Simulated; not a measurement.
Theory: DFT PBE, scalar-relativistic, plane waves, PAW. All cells share a 420 eV cutoff and Γ-centred k meshes spaced at most about 0.3 Å⁻¹ (about 0.25 or finer for metals, 2π included). No spin polarisation in the final relaxations.

All energies are static (0 K, no zero-point motion). Lower structures may exist.

Question: Which of these relaxed structures of GeSe is the lowest in energy?
A.

```cif
data_structure
_symmetry_space_group_name_H-M 'P-6m2'
_symmetry_Int_Tables_number 187
_cell_length_a 3.8013
_cell_length_b 3.8013
_cell_length_c 3.6710
_cell_angle_alpha 90.000
_cell_angle_beta 90.000
_cell_angle_gamma 120.000
_cell_volume 45.94
loop_
_atom_site_label
_atom_site_type_symbol
_atom_site_symmetry_multiplicity
_atom_site_Wyckoff_symbol
_atom_site_fract_x
_atom_site_fract_y
_atom_site_fract_z
_atom_site_occupancy
Ge1 Ge 1 a 0.00000 0.00000 0.00000 1
Se1 Se 1 f 0.66667 0.33333 0.50000 1
```

B.

```cif
data_structure
_symmetry_space_group_name_H-M 'Pnma'
_symmetry_Int_Tables_number 62
_cell_length_a 11.1666
_cell_length_b 3.8764
_cell_length_c 4.5397
_cell_angle_alpha 90.000
_cell_angle_beta 90.000
_cell_angle_gamma 90.000
_cell_volume 196.51
loop_
_atom_site_label
_atom_site_type_symbol
_atom_site_symmetry_multiplicity
_atom_site_Wyckoff_symbol
_atom_site_fract_x
_atom_site_fract_y
_atom_site_fract_z
_atom_site_occupancy
Ge1 Ge 4 c 0.87409 0.75000 0.62267 1
Se1 Se 4 c 0.64759 0.75000 0.50178 1
```

C.

```cif
data_structure
_symmetry_space_group_name_H-M 'Fm-3m'
_symmetry_Int_Tables_number 225
_cell_length_a 5.6638
_cell_length_b 5.6638
_cell_length_c 5.6638
_cell_angle_alpha 90.000
_cell_angle_beta 90.000
_cell_angle_gamma 90.000
_cell_volume 181.68
loop_
_atom_site_label
_atom_site_type_symbol
_atom_site_symmetry_multiplicity
_atom_site_Wyckoff_symbol
_atom_site_fract_x
_atom_site_fract_y
_atom_site_fract_z
_atom_site_occupancy
Ge1 Ge 4 a 0.00000 0.00000 0.00000 1
Se1 Se 4 b 0.50000 0.00000 0.00000 1
```

D.

```cif
data_structure
_symmetry_space_group_name_H-M 'Pmma'
_symmetry_Int_Tables_number 51
_cell_length_a 5.4246
_cell_length_b 2.6495
_cell_length_c 7.3469
_cell_angle_alpha 90.000
_cell_angle_beta 90.000
_cell_angle_gamma 90.000
_cell_volume 105.59
loop_
_atom_site_label
_atom_site_type_symbol
_atom_site_symmetry_multiplicity
_atom_site_Wyckoff_symbol
_atom_site_fract_x
_atom_site_fract_y
_atom_site_fract_z
_atom_site_occupancy
Ge1 Ge 2 d 0.00000 0.50000 0.50000 1
Se1 Se 2 f 0.25000 0.50000 0.18343 1
```

Answer: B. It has the GeS type, space group Pnma (No. 62); the next, C, with the rock salt type, space group Fm-3m (No. 225), lies 13 meV/atom higher. Counting Se atoms around Ge (those within 1.25 times the shortest such distance or 1.15 times the sum of covalent radii), the lowest has Ge 3 and the next has Ge 6.

For metals, differences of a few meV/atom aren't resolved. Weakly bound directions are ill-defined at this level, which has no dispersion term (Pnma, Pmma), and this can change margins and order among such cells. The Pnma cell at 24.6 Å³/atom was relaxed from a cell as deposited in COD. The Fm-3m cell at 22.7 Å³/atom was relaxed from a Materials Project cell. Cells relaxed within their symmetry can be saddle points. Some candidate types were left out of the draw beforehand, so a known form may be missing.

Cost: 4 of the runs behind this (PBE cell relaxation; inputs of 2 to 8 atoms) took 22 s to 7.4 min of wall time each, on one thread of Intel Xeon at 2.7 GHz. Launch command: `dft run input.yaml --threads 1 --pin off --max-ram 2560MiB --backend cpu --events-out ev --progress --plain --runs-dir out`. The hosts were shared with other jobs. The program was a development build.
